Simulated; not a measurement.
Here is a calculation.

Contents of input:

```
crystal:
  lattice:
    - [1.58090606, -4.24111568, 0.0]
    - [1.58090606, 4.24111568, 0.0]
    - [0.0, 0.0, 3.0951265]
  atoms:
    - { symbol: W, position: [0.14461477, 0.85538523, 0.25] }
    - { symbol: W, position: [0.85538523, 0.14461477, 0.75] }
    - { symbol: B, position: [0.43897816, 0.56102184, 0.25] }
    - { symbol: B, position: [0.56102184, 0.43897816, 0.75] }
hamiltonian:
  xc: pbe0
  pseudopotentials: { kind: paw }
kpoints:
  mp_grid: { grid: [6, 6, 6] }
scf:
  occupations: { method: fermi_dirac, width: 0.05 }
output:
  forces: true
  stress: true
  eigenvalues: true
```

**Question.** Estimate the largest force.

**Answer.** 0.161 eV/Å.

**Question.** Predict the pressure.

**Answer.** -3.4 GPa.

**Question.** Estimate the band gap on the k mesh.

**Answer.** None (metal or under the smearing width).

Stress tensor (GPa, compression positive):
```
-4.55  0.00  0.00
 0.00 -4.13  0.00
 0.00  0.00 -1.50
```

Caveat: the PAW data sets come from PBE, with cores solved anew for the run's functional, which leaves a small shift of forces and pressure; the thresholds are loose for stress. Spin-orbit coupling is left out, which matters for the levels of W.

Run time: the PBE0 single point behind this (4 atoms in its input) took 40 s (wall time) on one NVIDIA H100 GPU, with 2 threads of AMD EPYC 7R13 (Zen 3). The host was shared, and the program was a development build.
